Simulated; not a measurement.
# How far is PAW off for WO2?

```xyz
6
Lattice="4.8600 0.0000 0.0000 0.0000 4.8600 0.0000 0.0000 0.0000 2.7700" Properties=species:S:1:pos:R:3 pbc="T T T"
W     0.0000    0.0000    0.0000
W     2.4300    2.4300    1.3850
O     1.4580    1.4580    0.0000
O     0.9720    3.8880    1.3850
O     3.4020    3.4020    0.0000
O     3.8880    0.9720    1.3850
```

Atoms are numbered in the order listed.

The geometry is COD entry 5910153, unchecked; take it as a test cell. It is an old determination, and later ones may differ.

Spin–orbit coupling is left out, though it moves levels of the heavy atoms by tenths of an eV or more.

Levels of theory: DFT, PBE, PAW with the program's default frozen-core files, scalar-relativistic; DFT, PBE, all-electron LAPW, scalar-relativistic.

For PAW: a Γ-centred 6×6×11 k mesh, Fermi–Dirac smearing of 0.08 eV, cutoff 420 eV, no spin polarisation. LAPW targets a basis error of 1 meV/atom. The runs share mesh, smearing and spin set-up. Plane-wave (PAW) pressures include the program's estimate of the Pulay term.

Stress and pressure are positive in compression.

Levels count from the Fermi level.

PAW results:

```tsv
quantity	PAW
pressure (GPa)	20.66
stress xx (GPa)	17.94
stress zz (GPa)	26.09
force on O3, x (eV/Å)	-2.562
highest filled level at R (eV)	-1.517
lowest empty level at R (eV)	1.255
highest filled level at Γ (eV)	-0.094
lowest empty level at Γ (eV)	0.552
highest filled level at X (eV)	-1.241
lowest empty level at X (eV)	1.126
```

**Question.** What does LAPW (all electrons) give for the same quantities?

**Answer.** 
```csv
quantity,LAPW
pressure (GPa),20.78
stress xx (GPa),18.03
stress zz (GPa),26.28
"force on O3, x (eV/Å)",-2.561
highest filled level at R (eV),-1.519
lowest empty level at R (eV),1.256
highest filled level at Γ (eV),-0.097
lowest empty level at Γ (eV),0.556
highest filled level at X (eV),-1.245
lowest empty level at X (eV),1.133
```

Timing: of two timed runs behind this (inputs of 6 atoms), the shorter took 38 s of wall time and the longer 2.2 min, on 2 threads (processor not recorded). The program was a development build.
